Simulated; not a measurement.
BiPd:

```xyz
4
Lattice="4.2300 0.0000 0.0000 -2.1150 3.6633 0.0000 0.0000 0.0000 5.6900" Properties=species:S:1:pos:R:3 pbc="T T T"
Bi    2.1150    1.2211    4.2675
Bi    0.0000    2.4422    1.4225
Pd    0.0000    0.0000    2.8450
Pd    0.0000    0.0000    0.0000
```

Measurements of this composition are mostly on another form, of space group No. 4.

Base run:

| Property | Result |
| --- | --- |
| Program | unnamed code |
| Functional | r2SCAN |
| Potentials or basis | all-electron LAPW, scalar-relativistic |
| Cutoff | 238 eV (chosen from the basis error) |
| Basis error allowed | 0.002 eV/atom |
| k mesh | 7 × 7 × 5 |
| Occupations | fermi-dirac, width 0.05 eV |
| Spin | no spin polarisation |

Its results: pressure 3.0 GPa.

Problem. The run is repeated on the same cell with these changes: functional from r2SCAN to PBEsol. What comes out?

Solution. Pressure 0.4 GPa.

Time and hardware: of two timed runs behind this (inputs of 4 atoms), the shorter took 61 s of wall time and the longer 72 s, on 2 threads of Intel Xeon at 2.5 GHz (Skylake/Cascade Lake). The hosts were shared, and the program was a development build.
